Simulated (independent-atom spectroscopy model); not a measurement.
**CsFe₂S₃: microprobe k-ratios**

Material: CsFe₂S₃, density 3.745 g/cm³ (from a cell in the Crystallography Open Database). k-ratios are calculated against notional pure-element standards by Monte Carlo with 8000 tracks; absorption is included, secondary fluorescence is not, and H to Be give no line.

Beam 20 keV at normal incidence, take-off angle 40°.

```
 line  mass share (%)  k-ratio  k / mass fraction  escaping fraction  mean depth (nm)
Cs Lα            39.0    0.338               0.87               0.87              680
Fe Kα            32.8    0.309               0.94               0.90              620
 S Kα            28.2    0.234               0.83               0.66              750
```

Run: 1.0 s of CPU time on 1 thread of Intel(R) Xeon(R) Processor @ 2.60GHz (shared host), peak memory 0.87 GiB. The time includes the standards where they had not yet been cached.
